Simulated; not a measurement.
# SiP2O7: gradients before and after relaxing the atoms

Start: a COD entry.

Space group P2_1/c (No. 14); a = 4.3042, b = 7.1505, c = 6.2987 Å, β = 103.80°.

| site | Wyckoff | site symmetry | x | y | z |
| --- | --- | --- | --- | --- | --- |
| Si | 2b | -1 | 0.5000 | 0.5000 | 0.5000 |
| P | 4e | 1 | 0.8871 | 0.6117 | 0.1829 |
| O7 | 4e | 1 | 0.6495 | 0.4887 | 0.2626 |
| O11 | 4e | 1 | 0.7359 | 0.7930 | 0.0911 |
| O15 | 4e | 1 | 0.1901 | 0.6434 | 0.3610 |
| O19 | 2c | -1 | 0.0000 | 0.5000 | 0.0000 |

One atom of each set is listed.

The numbers come from a DFT calculation (PBE, plane waves and PAW, scalar-relativistic, 420 eV cutoff, Γ-centred 6×3×4 k-points, Fermi–Dirac smearing 0.02 eV).

The largest force at the start is 0.38 eV/Å. Relaxing the ions at fixed cell moves them by 0.022 Å at most (atom 17, O) and 0.015 Å rms.

```
site  moved (Å)                         first shell before                          first shell after  V_zz before (10²¹ V/m²)  η before
  Si      0.000                         6 O at 1.74–1.81 Å                         6 O at 1.75–1.80 Å                     3.41      0.30
   P      0.007                         4 O at 1.50–1.57 Å                         4 O at 1.51–1.58 Å                     4.77      0.27
  O7      0.022  1 P at 1.52 Å, 1 Si at 1.77 Å, angle 131°  1 P at 1.53 Å, 1 Si at 1.77 Å, angle 130°                    12.19      0.42
 O11      0.013  1 P at 1.50 Å, 1 Si at 1.81 Å, angle 171°  1 P at 1.51 Å, 1 Si at 1.80 Å, angle 170°                    13.62      0.15
 O15      0.022  1 P at 1.52 Å, 1 Si at 1.74 Å, angle 135°  1 P at 1.53 Å, 1 Si at 1.75 Å, angle 133°                    12.42      0.33
 O19      0.000                  2 P at 1.57 Å, angle 180°                  2 P at 1.58 Å, angle 180°                    16.68      0.05
```

Task: How do the gradients change?

Result: 

```csv
site,V_zz after,η after,change of V_zz
Si,3.07,0.30,-0.34
P,4.79,0.24,+0.02
O7,12.12,0.45,-0.07
O11,13.82,0.14,+0.20
O15,12.41,0.34,-0.01
O19,16.90,0.05,+0.22
```

The largest change of V_zz is on Si, from 3.41 to 3.07. In per cent, |V_zz| changes by -10 on Si, 0 on P, -1 to +2 on O (all sites that start above 0.5).

Before: At this cell the PBE pressure is 8 GPa, so with PBE the cell would grow if it were relaxed.
After: At this cell the PBE pressure is 6 GPa, so with PBE the cell would grow if it were relaxed.

Timing: of two timed runs behind this (inputs of 20 atoms), the shorter took 23 s of wall time and the longer 53 s, on one thread of Intel Xeon 6975P-C (Granite Rapids). Launch command: `dft run input.yaml --threads 1 --pin off --max-ram 3072MiB --backend cpu --events-out ev --progress --plain --runs-dir out`. The hosts were shared, and the program was a development build.
